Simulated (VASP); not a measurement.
# PbSe: RPA pressure from two volumes

PbSe, Fm-3m (no. 225), 2 atoms in the cell. PBE, RPA total energies; PAW potentials Pb_d_GW, Se_GW (PBE set).

k mesh of the exchange step: 10 × 10 × 10; Volumes (share of the given one): 0.97, 1.03; Procedure: DFT and exact exchange, then all-in-one ACFDT.

## Input

INCAR.step1:
```
SYSTEM = PbSe
ALGO = Normal
EDIFF = 1E-8
ENCUT = 350
GGA = PE
ISMEAR = 0
KPAR = 4
LASPH = .TRUE.
LCHARG = .FALSE.
LREAL = .FALSE.
LWAVE = .TRUE.
PREC = Accurate
SIGMA = 0.05
```

INCAR.step2:
```
SYSTEM = PbSe
AEXX = 1.0
AGGAC = 0.0
ALDAC = 0.0
ALGO = Eigenval
EDIFF = 1E-8
ENCUT = 350
GGA = PE
HFRCUT = -1
ISMEAR = 0
KPAR = 4
LASPH = .TRUE.
LCHARG = .FALSE.
LHFCALC = .TRUE.
LREAL = .FALSE.
LWAVE = .FALSE.
NELM = 1
PREC = Accurate
PRECFOCK = Fast
SIGMA = 0.05
```

INCAR.step3:
```
SYSTEM = PbSe
ALGO = ACFDT
EDIFF = 1E-8
ENCUT = 350
ESF_SPLINES = .TRUE.
GGA = PE
ISMEAR = 0
LASPH = .TRUE.
LCHARG = .FALSE.
LREAL = .FALSE.
LWAVE = .FALSE.
NOMEGA = 16
PREC = Accurate
PRECFOCK = Fast
SIGMA = 0.05
```

KPOINTS.step1:
```
Automatic mesh
0
Gamma
  10 10 10
  0 0 0
```

KPOINTS.step3:
```
Automatic mesh
0
Gamma
  3 3 3
  0 0 0
```

POSCAR.step1:
```
PbSe
1.0
    0.0000000000      3.0297322296      3.0297322296
    3.0297322296      0.0000000000      3.0297322296
    3.0297322296      3.0297322296      0.0000000000
Pb Se
1 1
Direct
    0.0000000000      0.0000000000      0.0000000000
    0.5000000000      0.5000000000      0.5000000000
```

POSCAR.step4:
```
PbSe
1.0
    0.0000000000      3.0909554363      3.0909554363
    3.0909554363      0.0000000000      3.0909554363
    3.0909554363      3.0909554363      0.0000000000
Pb Se
1 1
Direct
    0.0000000000      0.0000000000      0.0000000000
    0.5000000000      0.5000000000      0.5000000000
```

Commands (each step's output is kept before the next begins):
```
cat potpaw_PBE.64/Pb_d_GW/POTCAR potpaw_PBE.64/Se_GW/POTCAR > POTCAR
cp INCAR.step1 INCAR
cp KPOINTS.step1 KPOINTS
cp POSCAR.step1 POSCAR
mpirun -np 4 vasp_std > vasp.out
cp INCAR.step2 INCAR
mpirun -np 4 vasp_std > vasp.out
rm WAVECAR CHG
cp INCAR.step3 INCAR
cp KPOINTS.step3 KPOINTS
mpirun -np 4 vasp_std > vasp.out
rm WAVECAR CHG
cp INCAR.step1 INCAR
cp KPOINTS.step1 KPOINTS
cp POSCAR.step4 POSCAR
mpirun -np 4 vasp_std > vasp.out
cp INCAR.step2 INCAR
mpirun -np 4 vasp_std > vasp.out
rm WAVECAR CHG
cp INCAR.step3 INCAR
cp KPOINTS.step3 KPOINTS
mpirun -np 4 vasp_std > vasp.out
```

## Result

- RPA pressure (GPa): -0.3
- Volumes (Å³/atom): 27.811, 29.531
- Energy, smaller less larger volume (meV/atom): -3.4
- Pressure with exact exchange and no correlation (GPa): 6.2
- Pressure from correlation alone (GPa): -6.5
- Pressure in PBE (GPa): 2.5

The pressure is the energy difference between the two volumes (0.97 and 1.03 of the given one) over their difference.

VASP 6.6.1 took 3760 s on 4 cores (Intel Xeon Platinum 8259CL @ 2.50GHz (Skylake/Cascade Lake)), a shared host.
